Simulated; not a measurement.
# CuO (Tenorite) (Cc): equation of state

Aim: energy against volume of CuO (Tenorite) in PBEsol, for its equilibrium volume and stiffness.

Everything below comes from runs of the program. Logs are shortened: lines on timing, memory, paths and dates and some standing lists are left out, and cuts for length are marked.

## 1. The structure

It takes space group Cc (No. 9, monoclinic). The conventional cell has a = 4.689 Å, b = 3.427 Å, c = 5.132 Å, α = 90.00°, β = 99.65°, γ = 90.00°. Cu (site symmetry 1) is surrounded by 4 O at 1.91 to 2.02 Å. Around O (site symmetry 1) lie 4 Cu at 1.91 to 2.02 Å.

## 2. Single point, PBEsol, 9.55 Å³/atom (volume scaled by 0.94)

Contents of input.yaml:

```yaml
crystal:
  lattice:
    - [2.2967865698, -1.6784228387, 0.0]
    - [2.2967865698, 1.6784228387, 0.0]
    - [-0.8429870921, 0.0, 4.9561536082]
  atoms:
    - { symbol: Cu, position: [0.4968, 0.0032, 0.5] }
    - { symbol: Cu, position: [0.0032, 0.4968, 0.0] }
    - { symbol: O, position: [0.4056, 0.5714, 0.7537] }
    - { symbol: O, position: [0.5714, 0.4056, 0.2537] }
hamiltonian:
  xc: pbesol
  pseudopotentials: { kind: paw }
kpoints:
  mp_grid: { grid: [10, 10, 5] }
scf:
  occupations: { method: fermi_dirac, width: 0.05 }
output:
  forces: true
  stress: true
  eigenvalues: true
```

Potentials or basis: built-in PAW.

Command:

```
$ dft run input.yaml --threads 2 --pin off --max-ram 5632MiB --backend cpu --events-out ev --progress --plain --runs-dir out
```

The log of the run:

```text
Warning: RAYON_NUM_THREADS=2 ignored (pool sized by the plan → 2); use --threads N
Engine: dft, x86_64-unknown-linux-gnu
Pseudopotentials: kind: paw
Pseudopotential: Cu, paw, valence charge 19, recommended cutoff 420 eV (normal), Cu.paw
Pseudopotential: O, paw, valence charge 6, recommended cutoff 420 eV (normal), O.paw
Functional definition: PBEsol
  exchange = pbesol_x
  correlation = pbesol_c
Crystal: 4 atoms, lattice volume = 38.212 Å³
Basis set: ecut = 420 eV, 759 PW (Γ), exchange–correlation on 40×40×72 points (8 copies of the dense FFT grid, shifted against one another)
Bands: 30, of which v1, the nominal top of the filled ones, is band 25 counted from 1 (24 counted from 0)
Symmetry: 2 space group operations
Space group: Cc (ITA 9), of the structure as read, at distance tolerance 3.4e-5 Å
k-points: 141 of 500 (time reversal used)
Non-local potential: Cu, projectors of the file, l = 0: 3, l = 1: 2, l = 2: 3, l = 3: 1
Non-local potential: O, projectors of the file, l = 0: 2, l = 1: 2, l = 2: 1
PAW form: soft (Blöchl's): semilocal exchange-correlation on the pseudo side does not see the compensation charge
PAW frozen core: Cu, regenerated for the run's functional, and the local potential with it (the file was generated under x = pbe(κ = 0.804, μ = 0.2195149727645171), c = pbe(β = 0.06672455060314922))
PAW frozen core: O, regenerated for the run's functional, and the local potential with it (the file was generated under x = pbe(κ = 0.804, μ = 0.2195149727645171), c = pbe(β = 0.06672455060314922))
PAW one-centre angular grid: Cu, 590 points (default); XC on 64 Gauss nodes
PAW one-centre angular grid: O, 110 points (default); XC on 64 Gauss nodes
Initial density: superposition of atomic densities (neutral atoms: chi_scale 0, normalization atom), corrected by the library's trained network
Initial wavefunctions: pseudopotential atomic-orbital guess
Functional: x = pbesol(κ = 0.804, μ = 0.12345679012345678), c = pbesol(β = 0.046)
SCF iter   1: F=—  HF=-14296.348427 eV  |F-HF|=—  |Δ(HF+E_count)|=         —  Δρ=1.92e-2  dr2=8.85e-2  ethr=1.77e-3  ⟨swp⟩=5.8  Hψ=14689  notcnv=0
preconditioner: auto → Kerker (q_TF=auto, 2.853 Å⁻¹)  [metal: Δε(μ)=0.026 eV  Ē_g=11.587 eV  σ=0.050 eV  W_gap=0.13  n_scr=20 (ndim 8)  ℏωp=35.0 eV  f_vac=0.000  D(μ)=2.17/eV (n_scr^D=20)]
SCF iter   2: F=—  HF=-14296.323611 eV  |F-HF|=—  |Δ(HF+E_count)|=   2.48e-2  Δρ=7.58e-3  dr2=1.80e-2  ethr=1.77e-4  ⟨swp⟩=2.3  Hψ=7820  notcnv=0
SCF iter   3: F=—  HF=-14296.319325 eV  |F-HF|=—  |Δ(HF+E_count)|=   4.29e-3  Δρ=2.77e-3  dr2=2.42e-3  ethr=3.61e-5  ⟨swp⟩=2.3  Hψ=6857  notcnv=0
SCF iter   4: F=—  HF=-14296.318756 eV  |F-HF|=—  |Δ(HF+E_count)|=   5.70e-4  Δρ=9.20e-4  dr2=2.24e-4  ethr=4.85e-6  ⟨swp⟩=2.9  Hψ=7199  notcnv=0
SCF iter   5: F=—  HF=-14296.318765 eV  |F-HF|=—  |Δ(HF+E_count)|=   9.71e-6  Δρ=2.07e-4  dr2=1.55e-5  ethr=4.49e-7  ⟨swp⟩=2.2  Hψ=5634  notcnv=0
SCF iter   6: F=—  HF=-14296.318765 eV  |F-HF|=—  |Δ(HF+E_count)|=   6.88e-7  Δρ=4.83e-5  dr2=6.27e-7  ethr=3.11e-8  ⟨swp⟩=2.2  Hψ=6252  notcnv=0
SCF iter   7: F=—  HF=-14296.318765 eV  |F-HF|=—  |Δ(HF+E_count)|=   1.43e-7  Δρ=2.32e-5  dr2=1.92e-7  ethr=2.00e-10  ⟨swp⟩=5.0  Hψ=17843  notcnv=0
SCF iter   8: F=-14296.318765 eV  HF=-14296.318765 eV  |F-HF|=1.02e-8  |Δ(HF+E_count)|=   2.01e-9  Δρ=5.92e-6  dr2=1.08e-8  ethr=2.00e-10  ⟨swp⟩=4.1  Hψ=15090  notcnv=0
SCF 1 converged in 8 iterations: F = -14296.318765 eV  dr2 = 1.08e-8
SCF converged after 8 iterations
Free energy (F): -14296.318765 eV
Harris-Foulkes:  -14296.318765 eV  (|F-HF|=1.02e-8)
Internal energy: -14296.300543 eV  (E = F + TS)
E sigma→0 (E₀):  -14296.309654 eV
Entropy (-TS):   -0.018222 eV (-4.556 meV/atom)
Fermi energy:    13.308178 eV
--- Per-component energies (eV) ---
  E_band       = -811.630888
  E_kinetic    = 945.468709
  E_local      = -9441.727129  (includes V_loc(G=0)·N_el)
  E_nonlocal   = 882.933236
  E_hartree    = 4090.821987
  E_xc         = -322.186602
  E_vxc        = -415.786894  (∫ρ·V_xc dr)
  E_paw        = -3554.453845  (= ΣΔE_a)
  E_vpaw       = -964.176305  (= ΣTr[D̂ρ^β])
  E_aug_tail   = 0.005277  (compensation charges beyond the density's cutoff)
  E_ewald      = -6897.645155
  E_core_change = 0.482980  (= ΣΔE_core)
  E_smearing   = -0.018222  (= −TS)
  E_closure    = 0.000000  (closes the sum)
  Σ components = -14296.318765   (vs F -14296.318765, Δ=0.00e0)
--- Forces (eV/Å), atoms counted from 1 ---
  atom   1  Cu    -0.74781804    -0.43141533     0.29567611
  atom   2  Cu    -0.74781804     0.43141533     0.29567611
  atom   3  O      0.74781955    -0.20759171    -0.29567716
  atom   4  O      0.74781955     0.20759171    -0.29567716
  max |Σ_I F_I| component: 3.03e-6 eV/Å
--- Stress (GPa, compression-positive) ---
        9.698835      -0.000000      -2.916938
       -0.000000       9.147285      -0.000000
       -2.916952      -0.000000      10.105388
  P = ⅓ Tr σ = 9.6505 GPa (96.505 kbar)
--- Band table (eV; the first three rows and the last of 141) ---
  k-point 0: bands = ["-99.1590", "-99.1581", "-56.8498", "-56.8494", "-56.8179", "-56.8053", "-56.3984", "-56.3978", "-7.1987", "-5.6597", "4.4216", "7.2345", "7.6185", "9.5779", "9.6794", "9.7462", "9.9521", "10.2804", "10.3580", "10.5544", "10.7821", "10.9156", "11.0025", "11.5465", "13.5327", "14.2889", "15.1571", "19.2364", "21.7334", "26.7325"]
  k-point 1: bands = ["-99.1589", "-99.1581", "-56.8498", "-56.8495", "-56.8167", "-56.8065", "-56.3984", "-56.3978", "-7.0770", "-5.8409", "4.8361", "7.3268", "7.6436", "8.9099", "9.3220", "9.4107", "10.0501", "10.2226", "10.5649", "10.6284", "10.8519", "11.0522", "11.3124", "11.4325", "13.4865", "14.1265", "15.6919", "18.7844", "22.4833", "26.7587"]
  k-point 2: bands = ["-99.1587", "-99.1584", "-56.8496", "-56.8495", "-56.8136", "-56.8097", "-56.3982", "-56.3980", "-6.7387", "-6.2718", "5.9363", "7.3258", "7.5655", "7.8508", "8.8803", "8.9229", "10.2307", "10.3250", "10.6743", "10.7210", "10.8127", "11.0332", "11.5735", "11.7067", "13.4435", "13.7337", "16.7931", "17.8853", "24.1326", "26.0288"]
  k-point 140: bands = ["-99.1567", "-99.1565", "-56.8684", "-56.8667", "-56.8112", "-56.8088", "-56.4096", "-56.4084", "-5.5806", "-5.4663", "5.8302", "6.3721", "7.0863", "7.1848", "7.6449", "8.0521", "10.1873", "10.5184", "10.8788", "10.9034", "11.4229", "11.4459", "11.8785", "11.9873", "12.5958", "13.2791", "17.7356", "18.9740", "22.1400", "22.9270"]
```

Wall time 3.7 s (2 threads of Intel Xeon 6975P-C (Granite Rapids), shared host); peak memory 0.43 GiB.

Results:

| Item | Value |
| --- | --- |
| Free energy | -14296.3188 eV |
| Pressure | 9.7 GPa |
| Largest force | 0.913 eV/Å |
| Band gap on the k mesh | none (metal or under the smearing width) |

Caveat: the pressure holds a Pulay correction of +0.8 GPa for the finite cutoff; the run has no spin polarisation; semilocal functionals often make such compounds metallic where correlation or magnetic order opens a gap, which also shifts bond lengths; the PAW data sets come from PBE, with cores solved anew for the run's functional, which leaves a small shift of forces and pressure.

## 3. Single point, PBEsol, 9.76 Å³/atom (volume scaled by 0.96)

Edit input.yaml of step 2 so:

```diff
@@ -2,5 +2,5 @@
   lattice:
-    - [2.2967865698, -1.6784228387, 0.0]
-    - [2.2967865698, 1.6784228387, 0.0]
-    - [-0.8429870921, 0.0, 4.9561536082]
+    - [2.312961656, -1.6902431073, 0.0]
+    - [2.312961656, 1.6902431073, 0.0]
+    - [-0.8489238166, 0.0, 4.9910572484]
   atoms:
```

Potentials or basis: built-in PAW.

Command:

```
$ dft run input.yaml --threads 2 --pin off --max-ram 5632MiB --backend cpu --events-out ev --progress --plain --runs-dir out
```

Run time: 3.7 s. Hardware: 2 threads of Intel Xeon 6975P-C (Granite Rapids), shared host; peak memory 0.42 GiB.

The run converged. Its results:

```
Free energy            : -14296.3560 eV
Pressure               : 5.1 GPa
Largest force          : 0.842 eV/Å
Band gap on the k mesh : none (metal or under the smearing width)
```

Caveat: the pressure holds a Pulay correction of +0.8 GPa for the finite cutoff; the run has no spin polarisation; semilocal functionals often make such compounds metallic where correlation or magnetic order opens a gap, which also shifts bond lengths; the PAW data sets come from PBE, with cores solved anew for the run's functional, which leaves a small shift of forces and pressure.

## 4. Single point, PBEsol, 9.96 Å³/atom (volume scaled by 0.98)

Edit input.yaml of step 3 so:

```diff
@@ -2,5 +2,5 @@
   lattice:
-    - [2.312961656, -1.6902431073, 0.0]
-    - [2.312961656, 1.6902431073, 0.0]
-    - [-0.8489238166, 0.0, 4.9910572484]
+    - [2.3289136198, -1.7019003246, 0.0]
+    - [2.3289136198, 1.7019003246, 0.0]
+    - [-0.8547786486, 0.0, 5.0254794206]
   atoms:
```

Command:

```
$ dft run input.yaml --threads 2 --pin off --max-ram 5632MiB --backend cpu --events-out ev --progress --plain --runs-dir out
```

It took 4 s on 2 threads of Intel Xeon 6975P-C (Granite Rapids), shared host; peak memory 0.43 GiB.

The run converged. Its results:

```yaml
Free_energy: -14296.3709 eV
Pressure: 0.9 GPa
Largest_force: 0.776 eV/Å
Band_gap_on_the_k_mesh: none (metal or under the smearing width)
```

Caveat: the pressure holds a Pulay correction of +0.8 GPa for the finite cutoff; the run has no spin polarisation; semilocal functionals often make such compounds metallic where correlation or magnetic order opens a gap, which also shifts bond lengths; the PAW data sets come from PBE, with cores solved anew for the run's functional, which leaves a small shift of forces and pressure.

## 5. Single point, PBEsol, 10.16 Å³/atom

Edit input.yaml of step 4 so:

```diff
@@ -2,5 +2,5 @@
   lattice:
-    - [2.3289136198, -1.7019003246, 0.0]
-    - [2.3289136198, 1.7019003246, 0.0]
-    - [-0.8547786486, 0.0, 5.0254794206]
+    - [2.34465, -1.7134, 0.0]
+    - [2.34465, 1.7134, 0.0]
+    - [-0.8605543552, 0.0, 5.0594363927]
   atoms:
```

Command:

```
$ dft run input.yaml --threads 2 --pin off --max-ram 5632MiB --backend cpu --events-out ev --progress --plain --runs-dir out
```

It took 3.8 s on 2 threads of Intel Xeon 6975P-C (Granite Rapids), shared host; peak memory 0.44 GiB.

The run converged. Its results:

| Item | Value |
| --- | --- |
| Free energy | -14296.3663 eV |
| Pressure | -2.7 GPa |
| Largest force | 0.757 eV/Å |
| Band gap on the k mesh | none (metal or under the smearing width) |

Caveat: the pressure holds a Pulay correction of +0.8 GPa for the finite cutoff; the run has no spin polarisation; semilocal functionals often make such compounds metallic where correlation or magnetic order opens a gap, which also shifts bond lengths; the PAW data sets come from PBE, with cores solved anew for the run's functional, which leaves a small shift of forces and pressure.

## 6. Single point, PBEsol, 10.37 Å³/atom (volume scaled by 1.02)

Edit input.yaml of step 5 so:

```diff
@@ -2,5 +2,5 @@
   lattice:
-    - [2.34465, -1.7134, 0.0]
-    - [2.34465, 1.7134, 0.0]
-    - [-0.8605543552, 0.0, 5.0594363927]
+    - [2.360177936, -1.7247473506, 0.0]
+    - [2.360177936, 1.7247473506, 0.0]
+    - [-0.8662535568, 0.0, 5.0929435705]
   atoms:
```

Potentials or basis: built-in PAW.

Command:

```
$ dft run input.yaml --threads 2 --pin off --max-ram 5632MiB --backend cpu --events-out ev --progress --plain --runs-dir out
```

It took 3.9 s on 2 threads of Intel Xeon 6975P-C (Granite Rapids), shared host; peak memory 0.43 GiB.

The run converged. Its results:

```yaml
Free_energy: -14296.3441 eV
Pressure: -6.0 GPa
Largest_force: 0.749 eV/Å
Band_gap_on_the_k_mesh: none (metal or under the smearing width)
```

Caveat: the pressure holds a Pulay correction of +0.7 GPa for the finite cutoff; the run has no spin polarisation; semilocal functionals often make such compounds metallic where correlation or magnetic order opens a gap, which also shifts bond lengths; the PAW data sets come from PBE, with cores solved anew for the run's functional, which leaves a small shift of forces and pressure.

## 7. Single point, PBEsol, 10.57 Å³/atom (volume scaled by 1.04)

Edit input.yaml of step 6 so:

```diff
@@ -2,5 +2,5 @@
   lattice:
-    - [2.360177936, -1.7247473506, 0.0]
-    - [2.360177936, 1.7247473506, 0.0]
-    - [-0.8662535568, 0.0, 5.0929435705]
+    - [2.3755041962, -1.7359473225, 0.0]
+    - [2.3755041962, 1.7359473225, 0.0]
+    - [-0.8718787375, 0.0, 5.1260155593]
   atoms:
```

Command:

```
$ dft run input.yaml --threads 2 --pin off --max-ram 5632MiB --backend cpu --events-out ev --progress --plain --runs-dir out
```

Run time: 4 s. Hardware: 2 threads of Intel Xeon 6975P-C (Granite Rapids), shared host; peak memory 0.44 GiB.

Results (log left out):

```
Free energy            : -14296.3063 eV
Pressure               : -8.9 GPa
Largest force          : 0.748 eV/Å
Band gap on the k mesh : none (metal or under the smearing width)
```

Caveat: the pressure holds a Pulay correction of +0.7 GPa for the finite cutoff; the run has no spin polarisation; semilocal functionals often make such compounds metallic where correlation or magnetic order opens a gap, which also shifts bond lengths; the PAW data sets come from PBE, with cores solved anew for the run's functional, which leaves a small shift of forces and pressure.

## 8. Single point, PBEsol, 10.77 Å³/atom (volume scaled by 1.06)

Edit input.yaml of step 7 so:

```diff
@@ -2,5 +2,5 @@
   lattice:
-    - [2.3755041962, -1.7359473225, 0.0]
-    - [2.3755041962, 1.7359473225, 0.0]
-    - [-0.8718787375, 0.0, 5.1260155593]
+    - [2.3906352041, -1.7470046099, 0.0]
+    - [2.3906352041, 1.7470046099, 0.0]
+    - [-0.877432255, 0.0, 5.1586662202]
   atoms:
```

Command:

```
$ dft run input.yaml --threads 2 --pin off --max-ram 5632MiB --backend cpu --events-out ev --progress --plain --runs-dir out
```

Wall time 4.1 s (2 threads of Intel Xeon 6975P-C (Granite Rapids), shared host); peak memory 0.44 GiB.

The run converged. Its results:

| Quantity | Value |
| --- | --- |
| Free energy | -14296.2547 eV |
| Pressure | -11.5 GPa |
| Largest force | 0.751 eV/Å |
| Band gap on the k mesh | none (metal or under the smearing width) |

Caveat: the pressure holds a Pulay correction of +0.7 GPa for the finite cutoff; the run has no spin polarisation; semilocal functionals often make such compounds metallic where correlation or magnetic order opens a gap, which also shifts bond lengths; the PAW data sets come from PBE, with cores solved anew for the run's functional, which leaves a small shift of forces and pressure.

## 9. Equation of state, PBEsol

Potentials or basis: built-in PAW.

No new run: the results of the series are fitted here.

What came out:

* Equilibrium volume: 10.01 Å³/atom
* Bulk modulus at fixed shape and positions: 185 GPa
* Pressure derivative of the bulk modulus: 4.8

Energy against volume, from the lowest point:
```tsv
volume (Å³/atom)	energy (meV/atom)
9.553	13.04
9.756	3.74
9.959	0.00
10.163	1.15
10.366	6.70
10.569	16.14
10.772	29.04
```

Caveat: the cell was scaled at fixed shape and fractional positions, which overstates the stiffness of a crystal with free parameters, most of all of layers and chains; the run has no spin polarisation.
